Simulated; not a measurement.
## SiS2 with an S vacancy: gradients before and after relaxing the atoms

Start: a supercell of SiS2 (space group P2_1/c) built from a Materials Project structure (computed, not necessarily an observed phase), with all atoms left at the host's positions.

```yaml
crystal:
  lattice:
    - [-1.42981, 7.94686, 5.70307]
    - [4.99417, 0.00000, 5.70307]
    - [6.42398, 7.94686, 0.00000]
  atoms:
    - { symbol: Si, position: [0.43025, 0.18232, 0.93428] }
    - { symbol: Si, position: [0.93025, 0.68232, 0.43428] }
    - { symbol: Si, position: [0.43428, 0.45315, 0.43025] }
    - { symbol: Si, position: [0.93428, 0.95315, 0.93025] }
    - { symbol: Si, position: [0.06975, 0.31768, 0.56572] }
    - { symbol: Si, position: [0.56975, 0.81768, 0.06572] }
    - { symbol: Si, position: [0.06572, 0.04685, 0.06975] }
    - { symbol: Si, position: [0.56572, 0.54685, 0.56975] }
    - { symbol: S, position: [0.44811, 0.06627, 0.15511] }
    - { symbol: S, position: [0.94811, 0.56627, 0.65511] }
    - { symbol: S, position: [0.15511, 0.83051, 0.94811] }
    - { symbol: S, position: [0.65511, 0.33051, 0.44811] }
    - { symbol: S, position: [0.05189, 0.43373, 0.34489] }
    - { symbol: S, position: [0.55189, 0.93373, 0.84489] }
    - { symbol: S, position: [0.34489, 0.66949, 0.55189] }
    - { symbol: S, position: [0.84489, 0.16949, 0.05189] }
    - { symbol: S, position: [0.69417, 0.79000, 0.45227] }
    - { symbol: S, position: [0.95227, 0.06357, 0.69417] }
    - { symbol: S, position: [0.45227, 0.56357, 0.19417] }
    - { symbol: S, position: [0.30583, 0.21000, 0.54773] }
    - { symbol: S, position: [0.80583, 0.71000, 0.04773] }
    - { symbol: S, position: [0.54773, 0.43643, 0.80583] }
    - { symbol: S, position: [0.04773, 0.93643, 0.30583] }
```

Atoms are numbered from 1 in the order listed; like atoms form one site, named after its first atom.

All values are calculated (DFT, PBE, plane waves and PAW, scalar-relativistic, 420 eV cutoff, Γ-centred 3×3×3 k-points, Fermi–Dirac smearing 0.01 eV, cell charge +2), not measured.

The largest force at the start is 1.8 eV/Å. Relaxing the ions at fixed cell moves them by 0.728 Å at most (atom 1, Si) and 0.249 Å rms.

```json
{"site": "Si1", "atom": "1", "moved (Å)": "0.728", "first shell before": "3 S at 2.13–2.14 Å", "first shell after": "3 S at 2.05–2.08 Å", "V_zz before (10²¹ V/m²)": "4.48", "η before": "0.22"}
{"site": "Si2", "atom": "2", "moved (Å)": "0.125", "first shell before": "4 S at 2.13–2.14 Å", "first shell after": "4 S at 2.13–2.22 Å", "V_zz before (10²¹ V/m²)": "1.31", "η before": "0.60"}
{"site": "Si3", "atom": "3", "moved (Å)": "0.028", "first shell before": "4 S at 2.13–2.14 Å", "first shell after": "4 S at 2.15–2.17 Å", "V_zz before (10²¹ V/m²)": "0.65", "η before": "0.74"}
{"site": "Si4", "atom": "4", "moved (Å)": "0.140", "first shell before": "4 S at 2.13–2.14 Å", "first shell after": "4 S at 2.11–2.21 Å", "V_zz before (10²¹ V/m²)": "0.94", "η before": "0.57"}
{"site": "Si5", "atom": "5", "moved (Å)": "0.060", "first shell before": "4 S at 2.13–2.14 Å", "first shell after": "4 S at 2.13–2.17 Å", "V_zz before (10²¹ V/m²)": "0.73", "η before": "0.95"}
{"site": "Si6", "atom": "6", "moved (Å)": "0.107", "first shell before": "4 S at 2.13–2.14 Å", "first shell after": "4 S at 2.12–2.22 Å", "V_zz before (10²¹ V/m²)": "0.94", "η before": "0.27"}
{"site": "Si7", "atom": "7", "moved (Å)": "0.685", "first shell before": "3 S at 2.13–2.14 Å", "first shell after": "3 S at 2.06–2.07 Å", "V_zz before (10²¹ V/m²)": "5.33", "η before": "0.20"}
{"site": "Si8", "atom": "8", "moved (Å)": "0.185", "first shell before": "4 S at 2.13–2.14 Å", "first shell after": "4 S at 2.12–2.21 Å", "V_zz before (10²¹ V/m²)": "-0.73", "η before": "0.92"}
{"site": "S9", "atom": "9", "moved (Å)": "0.175", "first shell before": "2 Si at 2.13–2.14 Å, angle 81°", "first shell after": "2 Si at 2.08–2.20 Å, angle 77°", "V_zz before (10²¹ V/m²)": "11.41", "η before": "0.93"}
{"site": "S11", "atom": "11", "moved (Å)": "0.204", "first shell before": "2 Si at 2.13–2.14 Å, angle 81°", "first shell after": "2 Si at 2.07–2.20 Å, angle 77°", "V_zz before (10²¹ V/m²)": "10.93", "η before": "0.85"}
{"site": "S14", "atom": "14", "moved (Å)": "0.125", "first shell before": "2 Si at 2.13–2.14 Å, angle 81°", "first shell after": "2 Si at 2.07–2.22 Å, angle 77°", "V_zz before (10²¹ V/m²)": "13.19", "η before": "0.80"}
{"site": "S16", "atom": "16", "moved (Å)": "0.075", "first shell before": "2 Si at 2.13–2.14 Å, angle 81°", "first shell after": "2 Si at 2.07–2.21 Å, angle 77°", "V_zz before (10²¹ V/m²)": "13.00", "η before": "0.83"}
{"site": "S19", "atom": "19", "moved (Å)": "0.116", "first shell before": "2 Si at 2.13–2.14 Å, angle 108°", "first shell after": "2 Si at 2.12–2.16 Å, angle 105°", "V_zz before (10²¹ V/m²)": "-11.07", "η before": "0.99"}
{"site": "S22", "atom": "22", "moved (Å)": "0.361", "first shell before": "2 Si at 2.13–2.14 Å, angle 108°", "first shell after": "2 Si at 2.05–2.21 Å, angle 110°", "V_zz before (10²¹ V/m²)": "15.76", "η before": "0.95"}
{"site": "S23", "atom": "23", "moved (Å)": "0.105", "first shell before": "2 Si at 2.13–2.14 Å, angle 108°", "first shell after": "2 Si at 2.06–2.22 Å, angle 90°", "V_zz before (10²¹ V/m²)": "18.20", "η before": "0.82"}
```

Problem. How do the gradients change?

Solution. 

| site | atom | V_zz after | η after | change of V_zz |
| --- | --- | --- | --- | --- |
| Si1 | 1 | 7.94 | 0.29 | +3.46 |
| Si2 | 2 | 2.41 | 0.28 | +1.10 |
| Si3 | 3 | -0.81 | 1.00 | – |
| Si4 | 4 | 2.07 | 0.89 | +1.13 |
| Si5 | 5 | -1.08 | 0.95 | – |
| Si6 | 6 | 2.23 | 0.56 | +1.29 |
| Si7 | 7 | 9.18 | 0.20 | +3.85 |
| Si8 | 8 | 2.26 | 0.43 | – |
| S9 | 9 | -11.28 | 0.62 | – |
| S11 | 11 | -10.76 | 0.60 | – |
| S14 | 14 | -12.86 | 0.68 | – |
| S16 | 16 | -12.12 | 0.59 | – |
| S19 | 19 | -14.74 | 0.70 | -3.67 |
| S22 | 22 | 11.91 | 0.91 | -3.85 |
| S23 | 23 | -17.30 | 0.39 | – |

The largest change of V_zz along a kept axis is on Si7, from 5.33 to 9.18. The whole tensor moves most on S22, by 18.63 along its most changed direction. In per cent, |V_zz| changes by +72 to +77 on Si, -24 to +33 on S (all sites that start above 2, bar those whose gradient vanishes or changes sign or whose main axis turns by over 40°). Where |V_zz| stays above 0.1 and the axes keep their order, η moves most on Si2, from 0.60 to 0.28. On Si6 V_xx and V_yy change places (or their axes turn by over 50°), so the two values of η hide a larger change. On S23, S14, S16, S9, S11, Si5, Si8, Si3 the largest principal value lies along another axis in the second run, so the two V_zz can't be compared directly. The table leaves out 8 of the 23 sites, with |V_zz| up to 15.05; their tensors move by 3.96 at most along any direction. The statements above cover all sites. The electronic state changes along with the positions (a gap opens), so the changes aren't those of geometry alone. The host's own positions weren't relaxed first, so part of the change far from the defect can be the host's relaxation.

The defect repeats with the cell of 23 atoms, so it feels its images: sites between two images don't show the values beside a lone defect, and zeros or small values of η there can come from the images' arrangement. S and Si carry a gradient in the pure host already, so the values there aren't the defect's effect alone. A uniform background compensates the cell's charge.
Before: The run isn't spin-polarised, and a state with spin may lie lower. The defect cell has no gap above 0.1 eV on its mesh, so the values can hang on the smearing and the k-mesh. The neighbours have not yet relaxed around the defect (largest force 1.8 eV/Å), so a real crystal will differ.

Timing: of two timed runs behind this (inputs of 23 atoms), the shorter needed 2 min of wall time and the longer 8.1 min, on one thread of Arm Neoverse V2. Launch command: `dft run input.yaml --threads 1 --pin off --max-ram 3072MiB --backend cpu --events-out ev --progress --plain --runs-dir out`. The machines were shared, so the times are rough. The program was a development build.
